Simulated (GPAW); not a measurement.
Li:

```xyz
1
Lattice="-1.7547 1.7547 1.7547 1.7547 -1.7547 1.7547 1.7547 1.7547 -1.7547" Properties=species:S:1:pos:R:3 pbc="T T T"
Li    0.0000    0.0000    0.0000
```

```yaml
Program: GPAW 26.7.0
Task: relaxation of cell and atoms
Functional: LDA
Potentials_or_basis: the program's PAW data sets (release 1.2.1) made for this functional
Cutoff: 800 eV
Basis: pw
k_mesh: 11 × 11 × 11
Occupations: fermi-dirac, width 0.05 eV
Spin: no spin polarisation
```

At the start: pressure -1.5 GPa; volume 21.61 Å³/atom.

Question: How do energy, volume and symmetry change on relaxing?

Answer: Over 3 steps the energy falls by 12.3 meV/atom and the volume is 18.96 Å³/atom (-12.3 %); space group Im-3m (No. 229, to 0.05 Å).

Step by step:
```
step  energy change (eV)  largest force (eV/Å)  pressure (GPa)  volume (Å³)
   1              0.0000                0.0000           -1.49        21.61
   2             -0.0017                0.0000           -1.40        21.42
   3             -0.0123                0.0000            0.16        18.96
```

Final structure:
```cif
data_structure
_symmetry_space_group_name_H-M 'P 1'
_symmetry_Int_Tables_number 1
_cell_length_a 2.9095
_cell_length_b 2.9095
_cell_length_c 2.9095
_cell_angle_alpha 109.471
_cell_angle_beta 109.471
_cell_angle_gamma 109.471
_cell_volume 18.96
loop_
_atom_site_label
_atom_site_type_symbol
_atom_site_fract_x
_atom_site_fract_y
_atom_site_fract_z
_atom_site_occupancy
Li1 Li 0.00000 0.00000 0.00000 1
```

The cell as given is a measured one (21.61 Å³/atom); LDA puts the equilibrium volume -12.3 % from it, thermal expansion not counted.

Caveat: the real-space grid changes only in steps as the cell moves; the volume moved by -12 % from the deposited cell, more than functionals usually miss.

Time and hardware: the LDA cell relaxation behind this took 12 s of wall time on one thread of Arm Neoverse V1. The host was shared, so the time is rough.
